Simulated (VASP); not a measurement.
Write the native input for VASP 6.6.1 that does the following.

```yaml
Task: band structure
Functional: PBEsol
Potentials_or_basis: VASP PAW PBE potentials, release 64 (Mg, F)
Cutoff: 520 eV
k_mesh: 6 × 6 × 4
Occupations: gaussian, width 0.02 eV
Spin: no spin polarisation
Further_INCAR_settings: ALGO = Normal; EDIFF = 1e-07; NBANDS = 25
```

The system is MgF2.

```
Mg F
1.0
     5.42212   -1.93076    0.38801
     5.42212    1.93076    0.38801
    -4.01513    0.00000    4.90241
Mg F
2 4
Direct
  0.88873 0.88873 0.13988
  0.11127 0.11127 0.86012
  0.66274 0.66274 0.91026
  0.00000 0.00000 0.50000
  0.33726 0.33726 0.08974
  0.00000 0.00000 0.00000
```

The cell comes from a database or a generator and needn't be the stable form of this composition.

One way to write it, as run:

POSCAR

```
MgF2
1.0
    5.4221200000     -1.9307600000      0.3880100000
    5.4221200000      1.9307600000      0.3880100000
   -4.0151300000      0.0000000000      4.9024100000
Mg F
2 4
Direct
    0.8887300000      0.8887300000      0.1398800000
    0.1112700000      0.1112700000      0.8601200000
    0.6627400000      0.6627400000      0.9102600000
    0.0000000000      0.0000000000      0.5000000000
    0.3372600000      0.3372600000      0.0897400000
    0.0000000000      0.0000000000      1.0000000000
```

INCAR.step1

```
  PREC = Accurate
  ENCUT = 520
  EDIFF = 1E-7
  ISMEAR = 0
  SIGMA = 0.02
  LREAL = False
  LASPH = True
  NELM = 80
  ALGO = Normal
  ISIF = 2
  LWAVE = False
  LCHARG = True
  GGA = PS
  NBANDS = 25
```

KPOINTS.step1

```
regular mesh
0
Gamma
  6 6 4
```

INCAR.step2

```
  PREC = Accurate
  ENCUT = 520
  EDIFF = 1E-7
  ISMEAR = 0
  SIGMA = 0.05
  LREAL = False
  LASPH = True
  NELM = 80
  ALGO = Normal
  ISIF = 2
  LWAVE = False
  LCHARG = False
  GGA = PS
  NBANDS = 25
  ICHARG = 11
```

KPOINTS.step2

```
path XGY,LGZ,NGM,RG
20
line-mode
reciprocal
 0.0000000000  0.0000000000  0.5000000000  X
 0.0000000000  0.0000000000  0.0000000000  G

 0.0000000000  0.0000000000  0.0000000000  G
 0.0000000000 -0.5000000000  0.0000000000  Y

 0.0000000000 -0.5000000000  0.5000000000  L
 0.0000000000  0.0000000000  0.0000000000  G

 0.0000000000  0.0000000000  0.0000000000  G
 0.5000000000  0.5000000000 -0.5000000000  Z

 0.5000000000  0.5000000000  0.0000000000  N
 0.0000000000  0.0000000000  0.0000000000  G

 0.0000000000  0.0000000000  0.0000000000  G
 0.5000000000  0.0000000000 -0.5000000000  M

 0.5000000000  0.0000000000  0.0000000000  R
 0.0000000000  0.0000000000  0.0000000000  G
```

Potentials or basis: VASP PAW PBE potentials, release 64 (Mg, F).

Launch:

```bash
$ cat potpaw_PBE.64/Mg/POTCAR potpaw_PBE.64/F/POTCAR > POTCAR
$ cp INCAR.step1 INCAR
$ cp KPOINTS.step1 KPOINTS
$ mpirun -np 1 vasp_std > vasp.out
$ cp INCAR.step2 INCAR
$ cp KPOINTS.step2 KPOINTS
$ mpirun -np 1 vasp_std > vasp.out
```

It gave:

- Band gap on the k mesh: 6.54 eV, indirect (least direct gap 6.62 eV)
- Band gap along the path: 6.54 eV, indirect (least direct gap 6.62 eV)

Caveat: the log is that of the step along the path at fixed density, whose energy, stress, charges and moments have no meaning.

Run time: 3.5 min on 1 thread of Intel(R) Xeon(R) 6975P-C (Granite Rapids), with other jobs on the host, peak memory 0.5 GiB.
